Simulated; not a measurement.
Single points with PBE, PAW, spin-restricted, at the geometries given.

Task: Which of them gave these results: no gap, pressure -6.9 GPa, largest force 0.00 eV/Å, largest positive Bader charge +0.28 e?
A.
K2TeCl6 (420 eV, 5×5×5 mesh on the cell that ran, as a rule the primitive one, fermi-dirac 0.0258 eV)
```
Te K Cl
1.0
     0.00000    7.12558    0.00000
     7.12558    0.00000    0.00000
     3.56279    3.56279   -5.03859
Te K Cl
1 2 6
Direct
  0.00000 0.00000 0.00000
  0.25000 0.75000 0.50000
  0.75000 0.25000 0.50000
  0.25000 0.25000 0.50000
  0.75000 0.75000 0.50000
  0.25100 0.25100 0.00000
  0.25100 0.74900 0.00000
  0.74900 0.74900 0.00000
  0.74900 0.25100 0.00000
```
B.
Nb3Sn (420 eV, 6×6×6 mesh on the cell that ran, as a rule the primitive one, fermi-dirac 0.1 eV)
```cif
data_structure
_symmetry_space_group_name_H-M 'Pm-3n'
_symmetry_Int_Tables_number 223
_cell_length_a 5.4038
_cell_length_b 5.4038
_cell_length_c 5.4038
_cell_angle_alpha 90.000
_cell_angle_beta 90.000
_cell_angle_gamma 90.000
_cell_volume 157.79
loop_
_atom_site_label
_atom_site_type_symbol
_atom_site_symmetry_multiplicity
_atom_site_Wyckoff_symbol
_atom_site_fract_x
_atom_site_fract_y
_atom_site_fract_z
_atom_site_occupancy
Sn1 Sn 2 a 0.00000 0.00000 0.00000 1
Nb1 Nb 6 c 0.25000 0.00000 0.50000 1
```
C.
Ba2NaOsO6 (420 eV, 7×7×7 mesh on the cell that ran, as a rule the primitive one, fermi-dirac 0.1 eV)
Space group Fm-3m (No. 225). a = 8.290 Å, b = 8.290 Å, c = 8.290 Å, α = 90.00°, β = 90.00°, γ = 90.00°
| atom | site | symmetry | x | y | z |
| --- | --- | --- | --- | --- | --- |
| Ba | 8c | -43m | 0.2500 | 0.7500 | 0.7500 |
| O | 24e | 4m.m | 0.2256 | 0.0000 | 0.0000 |
| Na | 4b | m-3m | 0.5000 | 0.0000 | 0.0000 |
| Os | 4a | m-3m | 0.0000 | 0.0000 | 0.0000 |

Result: B. The others gave K2TeCl6: gap 2.52 eV, 2.0 GPa; Ba2NaOsO6: no gap, 4.5 GPa.

Origins: K2TeCl6, a database entry at a rescaled volume; Nb3Sn, a known structure type with other elements, at an estimated volume; Ba2NaOsO6, a database entry at a rescaled volume. Caveats for one or more cells: no spin-orbit coupling, which can shift this gap by tenths of an eV; many states at the Fermi level without spin polarisation, so a magnetic state may lie lower; the Fermi level lies in a narrow band between gaps, which spin or distortion may split; correlation that this level lacks may open a gap in such a compound.

Timing: 3 timed runs behind this (inputs of 8 to 10 atoms) took 38 s to 2 min of wall time each, on one thread (processor not recorded). The program was a development build.
